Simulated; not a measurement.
# NiTe (P6_3/mmc): one cell under locks on the spin (series 2), part 2 of 3

Task: run NiTe (P6_3/mmc) at one cell with the spin set up in several ways. Cell and atoms stay fixed.

DFT LDA+U (U = 6 eV, J = 0.7 eV on Ni d), plane waves, PAW. The steps go on from the part before.

## Step 3: Total moment locked, 7.20 μB per cell

The input, input.yaml:

```yaml
crystal:
  lattice:
    - [3.95699875, 0.0, 0.0]
    - [-3.95699876, 6.85372288, 0.0]
    - [0.0, 0.0, 5.35399979]
  atoms:
    - { symbol: Ni, position: [0.0, 0.0, 0.0], spin: 1.8 }
    - { symbol: Ni, position: [0.0, 0.0, 0.5], spin: 1.8 }
    - { symbol: Te, position: [0.3333333333, 0.3333333334, 0.25] }
    - { symbol: Te, position: [0.6666666667, 0.1666666666, 0.75] }
    - { symbol: Ni, position: [0.0, 0.5, 0.0], spin: 1.8 }
    - { symbol: Ni, position: [0.0, 0.5, 0.5], spin: 1.8 }
    - { symbol: Te, position: [0.3333333333, 0.8333333333, 0.25] }
    - { symbol: Te, position: [0.6666666667, 0.6666666666, 0.75] }
basis:
  ecutwfc: 420
  ecutrho_ratio: 4
kpoints:
  mp_grid: { grid: [6, 6, 4] }
hamiltonian:
  xc: lda
  hubbard:
    sites:
      - { site: 0, l: d, u: 6.0, j: 0.7, starting_ns: [{ spin: up, occupation_matrix: s0up }, { spin: down, occupation_matrix: s0down }] }
      - { site: 1, l: d, u: 6.0, j: 0.7, starting_ns: [{ spin: up, occupation_matrix: s1up }, { spin: down, occupation_matrix: s1down }] }
      - { site: 4, l: d, u: 6.0, j: 0.7, starting_ns: [{ spin: up, occupation_matrix: s4up }, { spin: down, occupation_matrix: s4down }] }
      - { site: 5, l: d, u: 6.0, j: 0.7, starting_ns: [{ spin: up, occupation_matrix: s5up }, { spin: down, occupation_matrix: s5down }] }
    occupation_matrices:
      s0up:
        matrix:
          - [0.97, 0.0, 0.0, 0.0, 0.0]
          - [0.0, 0.97, 0.0, 0.0, 0.0]
          - [0.0, 0.0, 0.97, 0.0, 0.0]
          - [0.0, 0.0, 0.0, 0.97, 0.0]
          - [0.0, 0.0, 0.0, 0.0, 0.97]
      s0down:
        matrix:
          - [0.97, 0.0, -0.00073, -0.00061, 0.0]
          - [0.0, 0.42266, 0.0, 0.0, -0.46946]
          - [-0.00073, 0.0, 0.4127, -0.46781, 0.0]
          - [-0.00061, 0.0, -0.46781, 0.5773, 0.0]
          - [0.0, -0.46946, 0.0, 0.0, 0.56734]
      s1up:
        matrix:
          - [0.97, 0.0, 0.0, 0.0, 0.0]
          - [0.0, 0.97, 0.0, 0.0, 0.0]
          - [0.0, 0.0, 0.97, 0.0, 0.0]
          - [0.0, 0.0, 0.0, 0.97, 0.0]
          - [0.0, 0.0, 0.0, 0.0, 0.97]
      s1down:
        matrix:
          - [0.97, 0.0, 0.00073, -0.00061, 0.0]
          - [0.0, 0.42266, 0.0, 0.0, 0.46946]
          - [0.00073, 0.0, 0.4127, 0.46781, 0.0]
          - [-0.00061, 0.0, 0.46781, 0.5773, 0.0]
          - [0.0, 0.46946, 0.0, 0.0, 0.56734]
      s4up:
        matrix:
          - [0.97, 0.0, 0.0, 0.0, 0.0]
          - [0.0, 0.97, 0.0, 0.0, 0.0]
          - [0.0, 0.0, 0.97, 0.0, 0.0]
          - [0.0, 0.0, 0.0, 0.97, 0.0]
          - [0.0, 0.0, 0.0, 0.0, 0.97]
      s4down:
        matrix:
          - [0.97, 0.0, -0.00073, -0.00061, 0.0]
          - [0.0, 0.42266, 0.0, 0.0, -0.46946]
          - [-0.00073, 0.0, 0.4127, -0.46781, 0.0]
          - [-0.00061, 0.0, -0.46781, 0.5773, 0.0]
          - [0.0, -0.46946, 0.0, 0.0, 0.56734]
      s5up:
        matrix:
          - [0.97, 0.0, 0.0, 0.0, 0.0]
          - [0.0, 0.97, 0.0, 0.0, 0.0]
          - [0.0, 0.0, 0.97, 0.0, 0.0]
          - [0.0, 0.0, 0.0, 0.97, 0.0]
          - [0.0, 0.0, 0.0, 0.0, 0.97]
      s5down:
        matrix:
          - [0.97, 0.0, 0.00073, -0.00061, 0.0]
          - [0.0, 0.42266, 0.0, 0.0, 0.46946]
          - [0.00073, 0.0, 0.4127, 0.46781, 0.0]
          - [-0.00061, 0.0, 0.46781, 0.5773, 0.0]
          - [0.0, 0.46946, 0.0, 0.0, 0.56734]
    ns_hold: { iters: 8 }
scf:
  occupations: { method: gaussian, width: 0.05 }
  lower_state_search: "off"
  max_iter: 150
output:
  forces: true
  stress: true
  eigenvalues: true
  populations: true
  hubbard:
    sites:
      - { site: 0, l: d }
      - { site: 1, l: d }
      - { site: 4, l: d }
      - { site: 5, l: d }
magnetization:
  spin_polarized: true
  initial_magnetization: 7.2
  spin_locking: { lock_magnetization: hard }
```

The typed matrices put 0.97 on the chosen orbitals and 0.02 on the others, and are held for 8 cycles. The lock stays on to the end, so the result is a constrained state.

The run is started by

```bash
dft run input.yaml --threads 4 --pin off --max-ram 6144MiB --backend cpu --events-out ev --progress --plain --runs-dir out
```

Output:

```text
Warning: output.stress: scf.convergence.dr2_threshold = 1e-7 eV (the SCF's general default) is looser than the 8e-10 eV advised for a printed stress (1e-10 eV for each atom of the cell: 8). What an SCF threshold leaves in a stress goes as its square root, and in the free energy as the threshold itself, and one threshold admits the most on a small cell: of the crystals measured, under no hybrid functional and no lock of the moments, on runs that ended without the residual-converged pass, on stresses that held no estimate of that error, the worst erred by over 100 MPa in a component at 1e-7 eV an atom and by under 5 at 1e-10. Set scf.convergence.dr2_threshold to 8e-10 eV or tighter. The threshold is an SCF's pass mark: one that does not reach it within its budget of iterations ends unconverged, or closes short of it on a stop that the run arms, and scf.convergence.dr2_threshold's page says what that costs each kind of run
Warning: RAYON_NUM_THREADS=4 ignored (pool sized by the plan → 4); use --threads N
Ni: projections on atomic orbitals take those of the free atom [Ne] 3s2 3p6 3d8 4s2, of charge +0.00 (hamiltonian.pseudopotentials.projection_atoms); the dataset's partial waves leave at most 1.6e-6 of an orbital's norm unspanned inside its sphere
Te: projections on atomic orbitals take those of the free atom [Kr] 4d10 5s2 5p4, of charge +0.00 (hamiltonian.pseudopotentials.projection_atoms); the dataset's partial waves leave at most 7.8e-6 of an orbital's norm unspanned inside its sphere
Engine: dft, aarch64-unknown-linux-gnu
Pseudopotentials: kind: paw
Pseudopotential: Ni, paw, valence charge 18, recommended cutoff 420 eV (normal), Ni.paw
Pseudopotential: Te, paw, valence charge 16, recommended cutoff 420 eV (normal), Te.paw
Functional definition: SPW92
  exchange = slater_x
  correlation = pw_c
Crystal: 8 atoms, lattice volume = 145.201 Å³
Basis set: ecut = 420 eV, 2819 PW (Γ)
Bands: 86, of which v1, the nominal top of the filled ones, is band 68 counted from 1 (67 counted from 0)
Symmetry: 16 space group operations
Space group: P63/mmc (ITA 194), of the structure as read, at distance tolerance 5.3e-5 Å
Magnetic group: BNS 194.263 (UNI 1493), of the structure as read, at distance tolerance 5.3e-5 Å
k-points: 48 of 144
Non-local potential: Ni, projectors of the file, l = 0: 3, l = 1: 2, l = 2: 3, l = 3: 1
Non-local potential: Te, projectors of the file, l = 0: 2, l = 1: 2, l = 2: 2, l = 3: 2
PAW form: soft (Blöchl's): semilocal exchange-correlation on the pseudo side does not see the compensation charge
PAW frozen core: Ni, regenerated for the run's functional, and the local potential with it (the file was generated under x = pbe(κ = 0.804, μ = 0.2195149727645171), c = pbe(β = 0.06672455060314922))
PAW frozen core: Te, regenerated for the run's functional, and the local potential with it (the file was generated under x = pbe(κ = 0.804, μ = 0.2195149727645171), c = pbe(β = 0.06672455060314922))
PAW one-centre angular grid: Ni, 590 points (default); XC on 64 Gauss nodes
PAW one-centre angular grid: Te, 590 points (default); XC on 64 Gauss nodes
Initial density: superposition of atomic densities (chi_scale 0.1, normalization cell)
Starting moments: Σ|m| = 7.2 μB on 4 of 8 sites
Initial wavefunctions: pseudopotential atomic-orbital guess
Functional: x = slater, c = lda
SCF iter   1: F=—  HF=-50389.989671 eV  |F-HF|=—  |Δ(HF+E_count)|=         —  Δρ=6.83e-2 (↑1.15e-2 ↓6.83e-2)  dr2=4.56e0  dr2_m=1.44e0  M=7.200 μB ∫|m|=7.201 μB  β_m=0.30  ethr=3.10e-3  ⟨swp⟩=6.2  Hψ=29709  notcnv=0  defer=105
preconditioner: auto → Kerker (q_TF=auto, 2.699 Å⁻¹)  [metal: Δε(μ)=0.001 eV  Ē_g=10.152 eV  σ=0.050 eV  W_gap=0.01  n_scr=50 (ndim 8)  ℏωp=24.7 eV  f_vac=0.000  D(μ)=6.16/eV (n_scr^D=52)]
spin=Collinear: Kerker preconditioning applied to the charge; magnetization (m = ρ↑ − ρ↓) channel mixes plain (no charge-response kernel on spin).
SCF iter   2: F=—  HF=-50389.805621 eV  |F-HF|=—  |Δ(HF+E_count)|=   1.84e-1  Δρ=4.13e-2 (↑9.15e-3 ↓4.13e-2)  dr2=8.70e-1  dr2_m=6.19e-1  M=7.200 μB ∫|m|=7.202 μB  β_m=0.45  ethr=3.10e-3  ⟨swp⟩=2.1  Hψ=11292  notcnv=0  defer=983
SCF iter   3: F=—  HF=-50389.992514 eV  |F-HF|=—  |Δ(HF+E_count)|=   1.87e-1  Δρ=2.19e-2 (↑6.51e-3 ↓2.19e-2)  dr2=7.79e-1  dr2_m=1.12e-1  M=7.200 μB ∫|m|=7.203 μB  β_m=0.47  ethr=6.39e-4  ⟨swp⟩=2.0  Hψ=10684  notcnv=0  defer=986
SCF iter   4: F=—  HF=-50389.910305 eV  |F-HF|=—  |Δ(HF+E_count)|=   8.22e-2  Δρ=4.96e-3 (↑2.34e-3 ↓4.96e-3)  dr2=5.89e-2  dr2_m=6.86e-3  M=7.200 μB ∫|m|=7.204 μB  β_m=0.73  ethr=5.73e-4  ⟨swp⟩=2.3  Hψ=10966  notcnv=0  defer=977
SCF iter   5: F=—  HF=-50389.901426 eV  |F-HF|=—  |Δ(HF+E_count)|=   8.88e-3  Δρ=7.57e-4 (↑6.37e-4 ↓7.57e-4)  dr2=3.96e-3  dr2_m=9.18e-5  M=7.200 μB ∫|m|=7.204 μB  β_m=0.77  ethr=4.33e-5  ⟨swp⟩=2.1  Hψ=11189  notcnv=0  defer=977
SCF iter   6: F=—  HF=-50389.901450 eV  |F-HF|=—  |Δ(HF+E_count)|=   2.34e-5  Δρ=1.24e-3 (↑4.49e-4 ↓1.24e-3)  dr2=3.11e-3  dr2_m=2.62e-4  M=7.200 μB ∫|m|=7.204 μB  β_m=0.88  ethr=2.91e-6  ⟨swp⟩=2.0  Hψ=9894  notcnv=0  defer=977
SCF iter   7: F=—  HF=-50389.901208 eV  |F-HF|=—  |Δ(HF+E_count)|=   2.41e-4  Δρ=2.35e-4 (↑1.35e-4 ↓2.35e-4)  dr2=1.71e-4  dr2_m=4.15e-6  M=7.200 μB ∫|m|=7.204 μB  β_m=0.82  ethr=2.28e-6  ⟨swp⟩=2.0  Hψ=8903  notcnv=0  defer=977
SCF iter   8: F=—  HF=-50389.901175 eV  |F-HF|=—  |Δ(HF+E_count)|=   3.37e-5  Δρ=4.06e-5 (↑4.06e-5 ↓3.31e-5)  dr2=3.32e-6  dr2_m=6.04e-8  M=7.200 μB ∫|m|=7.204 μB  β_m=0.91  ethr=1.26e-7  ⟨swp⟩=2.1  Hψ=10714  notcnv=0  defer=977
SCF iter   9: F=—  HF=-50389.901180 eV  |F-HF|=—  |Δ(HF+E_count)|=   5.95e-6  Δρ=1.82e-5 (↑8.92e-6 ↓1.82e-5)  dr2=7.61e-7  dr2_m=5.15e-8  M=7.200 μB ∫|m|=7.204 μB  β_m=0.91  ethr=2.44e-9  ⟨swp⟩=2.1  Hψ=12626  notcnv=0  defer=977
Mixer restart at iter 9: flushing history
[... 9 lines left out ...]
SCF iter  19: F=—  HF=-50392.602213 eV  |F-HF|=—  |Δ(HF+E_count)|=   4.37e-2  Δρ=4.46e-3 (↑4.13e-4 ↓4.46e-3)  dr2=6.65e-3  dr2_m=6.58e-3  M=7.200 μB ∫|m|=7.201 μB  β_m=0.90  ethr=5.60e-10  ⟨swp⟩=6.0  Hψ=34068  notcnv=0  defer=1029
SCF iter  20: F=—  HF=-50392.628498 eV  |F-HF|=—  |Δ(HF+E_count)|=   2.63e-2  Δρ=4.83e-3 (↑2.31e-4 ↓4.83e-3)  dr2=7.77e-3  dr2_m=7.63e-3  M=7.200 μB ∫|m|=7.201 μB  β_m=0.95  ethr=5.60e-10  ⟨swp⟩=4.0  Hψ=27955  notcnv=0  defer=1025
SCF iter  21: F=—  HF=-50392.581540 eV  |F-HF|=—  |Δ(HF+E_count)|=   4.70e-2  Δρ=3.22e-3 (↑3.54e-4 ↓3.22e-3)  dr2=4.62e-3  dr2_m=3.23e-3  M=7.200 μB ∫|m|=7.200 μB  β_m=0.70  ethr=5.60e-10  ⟨swp⟩=5.1  Hψ=29803  notcnv=0  defer=1025
SCF iter  22: F=—  HF=-50392.574499 eV  |F-HF|=—  |Δ(HF+E_count)|=   7.04e-3  Δρ=2.05e-3 (↑6.09e-4 ↓2.05e-3)  dr2=2.14e-3  dr2_m=1.35e-3  M=7.200 μB ∫|m|=7.200 μB  β_m=0.74  ethr=5.60e-10  ⟨swp⟩=5.4  Hψ=31027  notcnv=0  defer=1019
SCF iter  23: F=—  HF=-50392.571494 eV  |F-HF|=—  |Δ(HF+E_count)|=   3.00e-3  Δρ=1.29e-3 (↑2.74e-4 ↓1.29e-3)  dr2=6.67e-4  dr2_m=5.35e-4  M=7.200 μB ∫|m|=7.200 μB  β_m=0.92  ethr=5.60e-10  ⟨swp⟩=4.6  Hψ=29390  notcnv=0  defer=1019
SCF iter  24: F=—  HF=-50392.570772 eV  |F-HF|=—  |Δ(HF+E_count)|=   7.22e-4  Δρ=1.01e-3 (↑6.66e-5 ↓1.01e-3)  dr2=3.52e-4  dr2_m=3.45e-4  M=7.200 μB ∫|m|=7.200 μB  β_m=0.96  ethr=5.60e-10  ⟨swp⟩=3.2  Hψ=20840  notcnv=0  defer=1019
SCF iter  25: F=—  HF=-50392.569626 eV  |F-HF|=—  |Δ(HF+E_count)|=   1.15e-3  Δρ=2.04e-4 (↑2.11e-5 ↓2.04e-4)  dr2=1.41e-5  dr2_m=1.36e-5  M=7.200 μB ∫|m|=7.200 μB  β_m=0.98  ethr=5.60e-10  ⟨swp⟩=4.0  Hψ=21954  notcnv=0  defer=1019
SCF iter  26: F=—  HF=-50392.569581 eV  |F-HF|=—  |Δ(HF+E_count)|=   4.48e-5  Δρ=3.39e-5 (↑1.00e-5 ↓3.39e-5)  dr2=4.60e-7  dr2_m=4.07e-7  M=7.200 μB ∫|m|=7.200 μB  β_m=0.99  ethr=5.60e-10  ⟨swp⟩=2.9  Hψ=17752  notcnv=0  defer=1019
SCF iter  27: F=—  HF=-50392.569581 eV  |F-HF|=—  |Δ(HF+E_count)|=   2.83e-7  Δρ=1.40e-5 (↑1.74e-6 ↓1.40e-5)  dr2=1.85e-7  dr2_m=5.77e-8  M=7.200 μB ∫|m|=7.200 μB  β_m=1.00  ethr=3.39e-10  ⟨swp⟩=2.0  Hψ=13767  notcnv=0  defer=1019
SCF iter  28: F=-50392.569581 eV  HF=-50392.569581 eV  |F-HF|=5.16e-8  |Δ(HF+E_count)|=   5.08e-7  Δρ=7.70e-6 (↑6.08e-7 ↓7.70e-6)  dr2=2.02e-8  dr2_m=1.86e-8  M=7.200 μB ∫|m|=7.200 μB  ethr=7.35e-11  ⟨swp⟩=11.1  Hψ=40323  notcnv=0
The SCF converged. Along the directions that its mixing steps explored, a Ritz value of the dielectric operator 1 − χ₀K read negative at each of the last 4 readings (its real part and the size of its imaginary part sum to between -0.33 and -0.32).
SCF 1 converged in 28 iterations: F = -50392.569581 eV  dr2 = 2.02e-8
No search for a lower state was made along the close's negative reading: the deck asks for none (scf.lower_state_search: off) (following: asked_to_warn; scf.lower_state_search in the input reference).
SCF converged after 28 iterations
Magnetization: 7.2000 μB (71.6000 up, 64.4000 down)
Absolute magnetization: 7.2009 μB (∫|ρ↑−ρ↓|, with the PAW one-centre terms)
Spin contamination: 0.0488 ħ² per cell (⟨S²⟩ above its minimum at these occupations)
Per-site moments (μB) at R_I (Å): [(1.216831221920415, 1.0922188219621782), (1.2168312219204147, 1.0922188219621782), (0.3036971014264325, 1.0922188219621782), (0.3036971014264327, 1.0922188219621782), (1.2168312219204147, 1.0922188219621782), (1.216831221920415, 1.0922188219621782), (0.3036971014264325, 1.0922188219621782), (0.30369710142643264, 1.0922188219621782)]
Free energy (F): -50392.569581 eV
Harris-Foulkes:  -50392.569581 eV  (|F-HF|=5.16e-8)
Internal energy: -50392.560952 eV  (E = F + TS)
E sigma→0 (E₀):  -50392.565266 eV
Entropy (-TS):   -0.008629 eV (-1.079 meV/atom)
Fermi energy:    14.656991 (↑ 15.465760, ↓ 13.848221) eV
--- Per-component energies (eV) ---
  E_band       = -2181.239051
  E_kinetic    = 1872.679440
  E_local      = -20605.374708  (includes V_loc(G=0)·N_el)
  E_nonlocal   = 1371.059067
  E_hartree    = 9897.484004
  E_xc         = -835.971668
  E_vxc        = -860.483896  (∫ρ·V_xc dr)
  E_hubbard    = 6.313690  (on-site DFT+U / exact-exchange correction)
  E_vhub       = -80.213778  (the Hubbard potential's part of the band-sum identity)
  E_paw        = -24317.361824  (= ΣΔE_a)
  E_vpaw       = -3673.861981  (= ΣTr[D̂ρ^β])
  E_aug_tail   = 0.001153  (compensation charges beyond the density's cutoff)
  E_ewald      = -17785.841234
  E_core_change = 4.451127  (= ΣΔE_core)
  E_smearing   = -0.008629  (= −TS)
  E_closure    = -0.000000  (closes the sum)
  Σ components = -50392.569581   (vs F -50392.569581, Δ=0.00e0)
--- DFT+U+J on-site energies (Liechtenstein; fll double counting; per corrected site; eV) ---
  site 0 (l=d): U=6.0000  J=0.7000  Tr N=8.7586  E_int=194.866120  E_dc=193.287698  E_U=1.578423
  site 1 (l=d): U=6.0000  J=0.7000  Tr N=8.7586  E_int=194.866120  E_dc=193.287698  E_U=1.578423
  site 4 (l=d): U=6.0000  J=0.7000  Tr N=8.7586  E_int=194.866120  E_dc=193.287698  E_U=1.578423
  site 5 (l=d): U=6.0000  J=0.7000  Tr N=8.7586  E_int=194.866120  E_dc=193.287698  E_U=1.578423
--- Specified on-site occupations, and those of the state reported ---
  electrons in the specified blocks: 31.2000 specified, 35.0344 found
  site 5 (l=d) ↓: largest change of an orbital's occupation 0.4332; electrons 2.9500 specified, 3.8228 found; spectral distance 0.6079
  site 0 (l=d) ↓: largest change of an orbital's occupation 0.4332; electrons 2.9500 specified, 3.8228 found; spectral distance 0.6079
  site 4 (l=d) ↓: largest change of an orbital's occupation 0.4332; electrons 2.9500 specified, 3.8228 found; spectral distance 0.6079
  site 1 (l=d) ↓: largest change of an orbital's occupation 0.4332; electrons 2.9500 specified, 3.8228 found; spectral distance 0.6079
  site 4 (l=d) ↑: largest change of an orbital's occupation 0.0191; electrons 4.8500 specified, 4.9358 found; spectral distance 0.0386
  site 0 (l=d) ↑: largest change of an orbital's occupation 0.0191; electrons 4.8500 specified, 4.9358 found; spectral distance 0.0386
  site 1 (l=d) ↑: largest change of an orbital's occupation 0.0191; electrons 4.8500 specified, 4.9358 found; spectral distance 0.0386
  site 5 (l=d) ↑: largest change of an orbital's occupation 0.0191; electrons 4.8500 specified, 4.9358 found; spectral distance 0.0386
--- Forces (eV/Å), atoms counted from 1 ---
  atom   1  Ni     0.00000000     0.00000000    -0.00000000
  atom   2  Ni     0.00000000    -0.00000000    -0.00000000
  atom   3  Te     0.00000000    -0.01044086     0.00000000
  atom   4  Te    -0.00000000     0.01044086    -0.00000000
  atom   5  Ni     0.00000000    -0.00000000    -0.00000000
  atom   6  Ni     0.00000000     0.00000000     0.00000000
  atom   7  Te     0.00000000    -0.01044086     0.00000000
  atom   8  Te    -0.00000000     0.01044086    -0.00000000
  max |Σ_I F_I| component: 3.47e-18 eV/Å
--- Stress (GPa, compression-positive) ---
        5.658174      -0.000000      -0.000000
       -0.000000       5.885458      -0.000000
       -0.000000      -0.000000       9.166504
  P = ⅓ Tr σ = 6.9034 GPa (69.034 kbar)
--- Band table (eV; the first three rows and the last of 96) ---
  k-point 0 ↑: bands = ["-88.8443", "-88.8442", "-88.8402", "-88.8401", "-49.7352", "-49.7351", "-49.7304", "-49.7303", "-49.7256", "-49.7251", "-49.7207", "-49.7203", "-49.5980", "-49.5979", "-49.5452", "-49.5452", "-22.4093", "-22.4073", "-22.4067", "-22.4054", "-22.4053", "-22.4053", "-22.4037", "-22.4036", "-22.4026", "-22.4013", "-22.3998", "-22.3978", "-22.3884", "-22.3853", "-22.3846", "-22.3839", "-22.3833", "-22.3830", "-22.3804", "-22.3795", "0.2827", "2.2296", "2.5795", "3.4752", "6.9678", "7.1974", "7.5653", "7.5750", "7.7107", "8.2012", "8.6506", "8.6798", "8.7280", "8.7371", "8.8685", "9.0617", "9.0644", "9.3866", "9.4498", "9.6774", "9.8255", "9.8259", "9.9192", "10.0715", "10.0934", "10.2709", "10.6137", "10.6999", "11.4789", "13.4119", "13.5984", "13.6009", "14.6596", "14.6616", "15.7627", "15.9761", "16.7652", "17.0902", "17.7647", "18.5199", "18.5842", "19.0766", "19.7761", "19.7768", "21.7022", "21.7056", "22.6282", "23.4227", "23.6180", "23.6184"]
[... 3 lines left out ...]
Occupation matrices written to <dir>
--- Löwdin populations: 8 sites ---
  site symbol       q [e]    m [muB]
     0     Ni     17.4451     1.1269
     1     Ni     17.4451     1.1269
     2     Te     16.3257     0.6370
     3     Te     16.3257     0.6370
     4     Ni     17.4451     1.1269
     5     Ni     17.4451     1.1269
     6     Te     16.3257     0.6370
     7     Te     16.3257     0.6370
  spilling = 0.006741 (of n_electrons = 136.000000)
--- Occupation matrices: 4 shells (run DFT+U table (all-electron-ortho-atomic); ε = 2.00e-2, under-converged) ---
  Ni0 d_3D: site group D3d (-3m); on the run's cell C2h (2/m)
  Ni0 d_3D up     Tr n = 4.9358  λ = 0.983 0.987 0.988 0.989 0.989  [5× z2 0.20 Eg(0.80)/Ag(0.60)]
  Ni0 d_3D dn     Tr n = 3.8228  λ = 0.447 0.452 0.967 0.978 0.978  [2× xz 0.31 Eg(1.00)/Ag(0.50) | 3× z2 0.33 Eg(0.67)/Ag(0.67)]
  specified occupation → Ni0 d_3D up: matrix, ‖Δ‖_F = 0.0386, Tr Δ = -0.0858, displaced = 0.0429, d_λ = 0.0386; orbital distance = 0.0000
  specified occupation → Ni0 d_3D dn: matrix, ‖Δ‖_F = 0.6103, Tr Δ = -0.8728, displaced = 0.4391, d_λ = 0.6079; orbital distance = 0.0759
  Ni1 d_3D: site group D3d (-3m); on the run's cell C2h (2/m)
  Ni1 d_3D up     Tr n = 4.9358  λ = 0.983 0.987 0.988 0.989 0.989  [5× z2 0.20 Eg(0.80)/Ag(0.60)]
  Ni1 d_3D dn     Tr n = 3.8228  λ = 0.447 0.452 0.967 0.978 0.978  [2× xz 0.31 Eg(1.00)/Ag(0.50) | 3× z2 0.33 Eg(0.67)/Ag(0.67)]
  specified occupation → Ni1 d_3D up: matrix, ‖Δ‖_F = 0.0386, Tr Δ = -0.0858, displaced = 0.0429, d_λ = 0.0386; orbital distance = 0.0000
  specified occupation → Ni1 d_3D dn: matrix, ‖Δ‖_F = 0.6103, Tr Δ = -0.8728, displaced = 0.4391, d_λ = 0.6079; orbital distance = 0.0759
  Ni4 d_3D: site group D3d (-3m); on the run's cell C2h (2/m)
  Ni4 d_3D up     Tr n = 4.9358  λ = 0.983 0.987 0.988 0.989 0.989  [5× z2 0.20 Eg(0.80)/Ag(0.60)]
  Ni4 d_3D dn     Tr n = 3.8228  λ = 0.447 0.452 0.967 0.978 0.978  [2× xz 0.31 Eg(1.00)/Ag(0.50) | 3× z2 0.33 Eg(0.67)/Ag(0.67)]
  specified occupation → Ni4 d_3D up: matrix, ‖Δ‖_F = 0.0386, Tr Δ = -0.0858, displaced = 0.0429, d_λ = 0.0386; orbital distance = 0.0000
  specified occupation → Ni4 d_3D dn: matrix, ‖Δ‖_F = 0.6103, Tr Δ = -0.8728, displaced = 0.4391, d_λ = 0.6079; orbital distance = 0.0759
  Ni5 d_3D: site group D3d (-3m); on the run's cell C2h (2/m)
  Ni5 d_3D up     Tr n = 4.9358  λ = 0.983 0.987 0.988 0.989 0.989  [5× z2 0.20 Eg(0.80)/Ag(0.60)]
  Ni5 d_3D dn     Tr n = 3.8228  λ = 0.447 0.452 0.967 0.978 0.978  [2× xz 0.31 Eg(1.00)/Ag(0.50) | 3× z2 0.33 Eg(0.67)/Ag(0.67)]
  specified occupation → Ni5 d_3D up: matrix, ‖Δ‖_F = 0.0386, Tr Δ = -0.0858, displaced = 0.0429, d_λ = 0.0386; orbital distance = 0.0000
  specified occupation → Ni5 d_3D dn: matrix, ‖Δ‖_F = 0.6103, Tr Δ = -0.8728, displaced = 0.4391, d_λ = 0.6079; orbital distance = 0.0759
  Tr n, λ and their labels are of the run-group-symmetrised matrices; stabiliser: 16 of 32 elements of G0×{1,Θ} (closed), max defect 3.1e-15 at τ = 4.5e-3
```

Caution: the run may have ended on a state that is not the lowest.

It took 79 s on 4 threads of Arm Neoverse V2, shared host; peak memory 1.3 GiB.

End state: no gap, pressure 6.9 GPa, moments in spheres Ni 1.22; Te 0.30 μB, largest force component 0.01 eV/Å, 16 symmetry operations imposed. It flags that the state may be a saddle point.

How the shells are filled (orbitals counted by the eigenvalues of the occupation matrices):

| shell | channel | electrons | over 0.8 | 0.2 to 0.8 | under 0.2 |
| --- | --- | --- | --- | --- | --- |
| Ni 3d (atom 1) | up | 4.94 | 5 | 0 | 0 |
| Ni 3d (atom 1) | down | 3.82 | 3 | 2 | 0 |

[end of part 2 of 3]
